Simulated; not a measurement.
The system is NiPt.

```
CELL_PARAMETERS angstrom
2.70994 0.00000 0.00000
0.00000 2.70994 0.00000
0.00000 0.00000 3.57832
ATOMIC_POSITIONS crystal
Pt 0.00000 0.00000 0.00000
Ni 0.50000 0.50000 0.50000
```

The cell comes from a database or a generator and needn't be the stable form of this composition.

Alike in all runs: program unnamed; functional PBE; potentials or basis built-in PAW; cutoff 420 eV (not typed: the program's choice for these potentials); k mesh 8 × 8 × 6; occupations fermi-dirac, width 0.05 eV.

Starts and where they ended:

```tsv
start	free energy over the lowest (meV/atom)	net moment (μB)	site or absolute moments (μB)	gap
collinear spin, ferromagnetic start of up to 1 μB; fixed moment 1	1.1	1.00	Pt +0.32; Ni +0.71	-
collinear spin, ferromagnetic start of up to 2 μB; fixed moment 2	148.3	2.00	Pt +0.69; Ni +1.25	-
collinear spin, ferromagnetic start of up to 1.5 μB; fixed moment 1.5	18.0	1.50	Pt +0.50; Ni +1.02	-
collinear spin, program default start; fixed moment 0	14.6	0.00	-	-
collinear spin, ferromagnetic start of up to 1.2 μB; fixed moment 1.2	0.0	1.20	Pt +0.39; Ni +0.84	-
collinear spin, ferromagnetic start of up to 0.5 μB; fixed moment 0.5	10.3	0.50	Pt +0.15; Ni +0.37	-
collinear spin, ferromagnetic start of up to 0.2 μB; fixed moment 0.2	13.8	0.20	Pt +0.06; Ni +0.15	-
collinear spin, ferromagnetic start of up to 0.8 μB; fixed moment 0.8	4.9	0.80	Pt +0.25; Ni +0.58	-
```

All polarised runs hold their moment fixed, so the table maps the energy against it. A still lower state may exist.

Caveats: the total moment is fixed, so each spin has its own Fermi level.

Time and hardware: 8 timed runs behind this (PBE single point; inputs of 2 atoms) took 2.2 to 3.6 s of wall time each (median 3.3 s), on 2 threads of Intel Xeon Platinum 8259CL (Skylake/Cascade Lake). Launch command: `dft run input.yaml --threads 2 --pin off --max-ram 5632MiB --backend cpu --events-out ev --progress --plain --runs-dir out`. The hosts were shared, so the times are rough. The program was a development build.
